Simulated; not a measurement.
⁷⁹Br fingerprints of the forms of BiBr3

Computed with an electronic-structure code: DFT, PBE, plane waves and PAW, scalar-relativistic, 420 eV cutoff. Q(⁷⁹Br) = 308.7 mb, I = 3/2. The cells come from the COD and the Materials Project (computed, not necessarily observed phases), with the atoms as given or relaxed (PBE, cell held). Spin–orbit coupling is left out, which moves gradients at and beside heavy atoms (Bi) by some per cent and at some sites by far more.

(1) Rank the structures by their largest ⁷⁹Br |C_Q|, smallest first.
A.
BiBr3
Space group C2/m (No. 12); a = 7.2490, b = 12.5280, c = 6.8490 Å, β = 110.68°.

```csv
site,Wyckoff,site symmetry,x,y,z
Bi,4g,2,0.5000,0.6663,0.0000
Br3,4i,m,0.2377,0.0000,0.2640
Br5,8j,1,0.7558,0.1714,0.2547
```
B.
BiBr3
Space group P2_1/c (No. 14); a = 7.2907, b = 10.2443, c = 8.2683 Å, β = 108.22°.

```csv
site,Wyckoff,site symmetry,x,y,z
Bi,4e,1,0.9707,0.8159,0.8351
Br5,4e,1,0.6835,0.7508,0.0389
Br8,4e,1,0.2125,0.5920,0.1681
Br12,4e,1,0.7966,0.0593,0.8111
```

Results:

(1) A (191 MHz), B (246 MHz).

Timing: of two timed runs behind this (inputs of 8 to 16 atoms), the shorter needed 94 s of wall time and the longer 3.5 min, on one thread of Arm Neoverse V1 or Arm Neoverse V2. The hosts were shared, and the program was a development build.
